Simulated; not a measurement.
## Mg₂ZnP₂: from a migration barrier to a jump rate

All numbers below come from DFT PBE, scalar-relativistic, plane waves, PAW. The runs took a 420 eV cutoff, a Γ-centred 4×4×4 mesh and Gaussian smearing (0.05 eV). No spin polarisation.

In a supercell of 20 sites an atom of Zn jumps into a neighbouring Zn vacancy, a = 4.04 Å from site to site in the perfect crystal, with a cell charge of -2 (uniform background, no finite-size correction). The half-way point, relaxed in its symmetry, lies 1.488 eV above the relaxed vacancy. Take it as the barrier; the order of the saddle wasn't checked, and the cell is small.

With an assumed attempt frequency of 10¹³ s⁻¹, how often does the jump happen, and how fast does the vacancy diffuse?

Transition-state theory gives Γ = ν exp(−E/k_BT), and one such jump direction contributes Γa²/6 to the vacancy's diffusion coefficient averaged over directions:

```
T (K) E/k_BT       Γ (1/s)  Γa²/6 (cm²/s)
  300    57.6  9.9 × 10^-13   2.7 × 10^-28
  600    28.8    3.2 × 10^0   8.6 × 10^-16
 1000    17.3    3.2 × 10^5   8.6 × 10^-11
 1500    11.5    1.0 × 10^8    2.7 × 10^-8
```

The rate reaches one jump a second at T = E/(k_B ln 10¹³) = 577 K. The number of equivalent jumps multiplies D if they link up through the crystal; a hop between two sites alone gives no long-range diffusion, which then waits on a higher barrier. In either case the atoms' own diffusion carries the vacancy concentration and a correlation factor besides. Rows above the melting point are formal, and so are rows where E/k_BT falls under about 3, since the theory needs rare jumps.

How much does an error of 0.1 eV in the barrier matter?

It multiplies the rate by exp(0.1 eV/k_BT): 48 at 300 K and 3.2 at 1000 K, more than the usual doubt about ν at low temperature.

Cost: 2 runs of about 26 core-minutes in all, on Arm Neoverse V2 (shared hosts).